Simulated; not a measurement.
CuO:

```
CELL_PARAMETERS angstrom
0.00000 2.11656 2.11656
2.11656 0.00000 2.11656
2.11656 2.11656 0.00000
ATOMIC_POSITIONS crystal
Cu 0.02950 0.02810 0.90803
O 0.47050 0.47190 0.59197
```

The cell comes from a database or a generator and needn't be the stable form of this composition.

| Item | Value |
| --- | --- |
| Program | unnamed code |
| Task | relaxation of cell and atoms |
| Functional | RPBE |
| Potentials or basis | built-in PAW |
| Cutoff | 420 eV (not typed: the program's choice for these potentials) |
| k mesh | 11 × 11 × 11 |
| Occupations | fermi-dirac, width 0.05 eV |
| Spin | no spin polarisation |

At the start: volume 9.48 Å³/atom.

Q: Where does the relaxation end?

A: It ends after 10 steps and the volume is 9.89 Å³/atom (+4.3 %); space group Fm-3m (No. 225, to 0.05 Å).

The path:
| step | energy change (eV) | largest force (eV/Å) | volume (Å³) |
| --- | --- | --- | --- |
| 1 | 0.0000 | 1.0355 | 18.96 |
| 2 | -0.1221 | 0.6133 | 20.11 |
| 3 | -0.1689 | 0.3906 | 21.07 |
| 4 | -0.4115 | 0.1791 | 20.35 |
| 5 | -0.4413 | 0.0024 | 19.68 |
| 6 | -0.4419 | 0.0007 | 19.74 |
| 7 | -0.4419 | 0.0001 | 19.74 |
| 8 | -0.4462 | 0.0001 | 19.74 |
| 9 | -0.4461 | 0.0002 | 19.78 |
| 10 | -0.4462 | 0.0002 | 19.78 |

Final structure:
```
Cu O
1.0
    -0.00002    2.14657    2.14597
     2.14663   -0.00003    2.14598
     2.14671    2.14665   -0.00010
Cu O
1 1
Direct
  0.00000 0.00000 0.00001
  0.50000 0.50000 0.49999
```

Caveat: the plane-wave basis is chosen anew once the cell has moved, so the energies of steps on either side of that aren't comparable; the pressure holds a Pulay correction of +0.7 GPa for the finite cutoff; an odd number of electrons without spin polarisation forces a metal; a magnetic or distorted state may lie lower; the run has no spin polarisation; the PAW data sets come from PBE, with cores solved anew for the run's functional, which leaves a small shift of forces and pressure.

The RPBE cell relaxation behind this (2 atoms in its input) took 2.4 min of wall time on 2 threads of Arm Neoverse V1, with a peak memory of 0.56 GiB. Command: `dft run input.yaml --threads 2 --pin off --max-ram 5632MiB --backend cpu --events-out ev --progress --plain --runs-dir out`. The host was shared, so the time is rough. The program was a development build.
